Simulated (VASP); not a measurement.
Write an ASE script for VASP 6.6.1 that does the following.

```yaml
Task: single point
Functional: PBEsol
Potentials_or_basis: VASP PAW PBE potentials, release 64 (Se, Ga)
Cutoff: 500 eV
k_mesh: 8 × 8 × 8
Occupations: gaussian, width 0.1 eV
Spin: no spin polarisation
Further_INCAR_settings: ALGO = Normal; EDIFF = 1.00e-07; NBANDS = 17
```

The structure of GaSe lies in GaSe.cif:

```cif
data_GaSe
_cell_length_a 8.97328950
_cell_length_b 8.97328950
_cell_length_c 8.97328950
_cell_angle_alpha 24.27996492
_cell_angle_beta 24.27996492
_cell_angle_gamma 24.27996492
_space_group_name_H-M_alt 'P1'
_space_group_name_Hall 'P 1'
_space_group_IT_number 1
loop_
_space_group_symop_operation_xyz
'x,y,z'
loop_
_atom_site_label
_atom_site_type_symbol
_atom_site_symmetry_multiplicity
_atom_site_Wyckoff_symbol
_atom_site_fract_x
_atom_site_fract_y
_atom_site_fract_z
_atom_site_occupancy
Se1 Se 1 a 0.5759746700 0.5759746700 0.5759746700 1
Se2 Se 1 a 0.7576723700 0.7576723700 0.7576723700 1
Ga1 Ga 1 a 0.9535395200 0.9535395200 0.9535395200 1
Ga2 Ga 1 a 0.0468134400 0.0468134400 0.0468134400 1
```

Measurements of this composition are mostly on another form, of space group No. 187.

These files were run (other wordings do the same):

run.py

```python
from ase.calculators.vasp import Vasp
from ase.dft.bandgap import bandgap
from ase.io import read

atoms = read('GaSe.cif')
calc = Vasp(
    directory='calc',
    xc='pbesol',
    pp='PBE',
    setups='minimal',
    prec='Accurate',
    encut=500,
    ediff=1e-07,
    ismear=0,
    sigma=0.1,
    lreal=False,
    lasph=True,
    nelm=60,
    algo='Normal',
    isif=2,
    lwave=False,
    lcharg=False,
    kpts=[8, 8, 8],
    gamma=True,
    nbands=17,
)
atoms.calc = calc

print('energy (eV):', atoms.get_potential_energy())
print('free energy (eV):', atoms.get_potential_energy(force_consistent=True))
print('forces (eV/A):')
print(atoms.get_forces())
print('stress (eV/A^3, Voigt):', atoms.get_stress())
print('Fermi level (eV):', calc.get_fermi_level())
gap, top, bottom = bandgap(calc)
print('band gap (eV):', gap, 'from (spin, k, band)', top, 'to', bottom)
```

Potentials or basis: VASP PAW PBE potentials, release 64 (Se, Ga).

Run with:

```bash
$ python run.py
```

Results of the run:

| Item | Value |
| --- | --- |
| Pressure | 0.0 GPa |
| Largest force | 0.163 eV/Å |
| Band gap on the k mesh | 1.27 eV, direct |

Caveat: the PAW data sets were made with another functional, which shifts forces and pressure a little.

Run time: 7.2 min on 1 thread of Intel(R) Xeon(R) Platinum 8559C (Emerald Rapids), with other jobs on the host, peak memory 0.7 GiB.
